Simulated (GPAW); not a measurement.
Runs of GPAW 26.7.0 on TaSeS. The structure is trigonal, space group P3m1 (No. 156). The conventional cell has a = 3.433 Å, b = 3.433 Å, c = 6.400 Å, α = 90.00°, β = 90.00°, γ = 120.00°. Ta (site symmetry 3m) is surrounded by 3 S at 2.49 Å and 3 Se at 2.62 Å. Se (site symmetry 3m) is surrounded by 3 Ta at 2.62 Å. S (site symmetry 3m) has 3 Ta at 2.49 Å as nearest neighbours. The cell comes from a database or a generator and needn't be the stable form of this composition.

```csv
level,gap on the mesh (eV),pressure (GPa),relaxed volume (Å³/atom),largest force (eV/Å)
PBEsol+D4,none,-0.1,19.12,0.01
PBEsol,none,0.0,19.92,-
PBEsol+D3(BJ),none,0.0,(b),-
PBEsol+D3(BJ)+ATM,none,0.0,18.57,0.02
PBEsol+D3,none,0.0,(a),-
```

Alike in all rows: task relaxation of cell and atoms; potentials or basis PAW data sets generated in the run's folder for this functional, pw; no spin polarisation; cell relaxed; k mesh 8 × 8 × 4; cutoff (eV) 600; smearing fermi-dirac 0.05 eV.

Estimate the missing entries.

(a) 18.97; (b) 18.41.

Caveats: the real-space grid changes only in steps as the cell moves; this functional lacks dispersion, which binds the layers, so the pressure and a relaxed spacing across them are unreliable (some runs); the volume moved by over 15 % at a fixed basis, so the end points are rough (some runs).

A k mesh can miss the band edges, and the runs leave out spin-orbit coupling on Se, Ta.

A gap of «none» marks a metal or a gap under the smearing width.

Run times: 5 timed runs behind this (inputs of 3 atoms) took 4.8 to 9.1 min of wall time each (median 5.3 min), on one thread of Arm Neoverse V2. Among them: PBEsol cell relaxation, 4.8 min; PBEsol+D3 cell relaxation, 5.3 min; PBEsol+D3(BJ) cell relaxation, 5.6 min; PBEsol+D4 cell relaxation, 9.1 min. This isn't a like-for-like benchmark. The hosts were shared, so the times are rough.
